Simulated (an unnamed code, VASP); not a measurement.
# GeSe: VASP beside the unnamed code

Contents of INCAR:

```
SYSTEM = GeSe
  PREC = Accurate
  ENCUT = 520
  EDIFF = 1E-7
  ISMEAR = 0
  SIGMA = 0.015
  LREAL = .False.
  LASPH = .True.
  NELM = 80
  ALGO = Normal
  ISIF = 2
  LWAVE = .False.
  LCHARG = .False.
  GGA = PE
  NBANDS = 50
```

The input KPOINTS:

```
regular mesh
0
Gamma
  3 7 6
  0 0 0
```

Contents of POSCAR:

```
GeSe
1.0
   10.7900000000      0.0000000000      0.0000000000
    0.0000000000      3.8200000000      0.0000000000
    0.0000000000      0.0000000000      4.3800000000
Se Ge
4 4
Direct
    0.1480000000      0.2500000000      0.5030000000
    0.6480000000      0.2500000000      0.9970000000
    0.3520000000      0.7500000000      0.0030000000
    0.8520000000      0.7500000000      0.4970000000
    0.8790000000      0.2500000000      0.1060000000
    0.3790000000      0.2500000000      0.3940000000
    0.6210000000      0.7500000000      0.6060000000
    0.1210000000      0.7500000000      0.8940000000
```

Contents of input.yaml:

```yaml
crystal:
  lattice:
    - [10.79, 0.0, 0.0]
    - [0.0, 3.82, 0.0]
    - [0.0, 0.0, 4.38]
  atoms:
    - { symbol: Se, position: [0.148, 0.25, 0.503] }
    - { symbol: Se, position: [0.648, 0.25, 0.997] }
    - { symbol: Se, position: [0.352, 0.75, 0.003] }
    - { symbol: Se, position: [0.852, 0.75, 0.497] }
    - { symbol: Ge, position: [0.879, 0.25, 0.106] }
    - { symbol: Ge, position: [0.379, 0.25, 0.394] }
    - { symbol: Ge, position: [0.621, 0.75, 0.606] }
    - { symbol: Ge, position: [0.121, 0.75, 0.894] }
hamiltonian:
  xc: pbe
  pseudopotentials: { kind: paw }
kpoints:
  mp_grid: { grid: [3, 7, 6] }
scf:
  occupations: { method: gaussian, width: 0.015 }
output:
  forces: true
  stress: true
  eigenvalues: true
  write_density: true
  write_potential: true
  elf: true
  volumetric_format: npy
```

Alike in both runs: task single point; functional PBE; k mesh 3 × 7 × 6; occupations gaussian, width 0.015 eV; no spin polarisation.

|  | VASP | unnamed code |
| --- | --- | --- |
| version | VASP 6.6.1 | unnamed code |
| potentials or method | VASP PAW PBE potentials, release 64 (Se, Ge_d) | unnamed-code PAW |
| plane-wave cutoff (eV) | 520 | 420 |
| valence electrons in the cell | 80 | 120 |

VASP gave:

```
gap on the k mesh at the Fermi level (eV)       : 0.63
least direct gap on the mesh (eV)               : 0.73
pressure (GPa)                                  : 3.3
largest component of the traceless stress (GPa) : 0.64
rms of the force components (eV/Å)              : 0.139
```

**Question.** Estimate the unnamed code's values.

**Answer.** gap on the k mesh at the Fermi level (eV): 0.64; least direct gap on the mesh (eV): 0.74; pressure (GPa): 3.2; largest component of the traceless stress (GPa): 0.63; rms of the force components (eV/Å): 0.131.

Atom by atom the forces differ by 0.011 eV/Å (rms over components). The two sets of potentials don't hold the same shells in valence.

Caveats: an odd mesh through Γ misses points on the zone boundary, where band edges often lie (VASP); odd divisions of the mesh miss points on the zone boundary, where band edges often lie, so the gap on the mesh can be too wide (unnamed code).

Time and hardware:

- unnamed code: 11 s of wall time on 4 threads of an Intel Xeon at 2.7 GHz, started by `dft run input.yaml --threads 4 --pin off --max-ram 11264MiB --backend cpu --events-out ev --progress --plain --runs-dir out`.

Each run was timed once on a host shared with other jobs, which can slow it. A run may also have computed things that aren't shown. The unnamed code was a development build. These times show the scale of the cost.
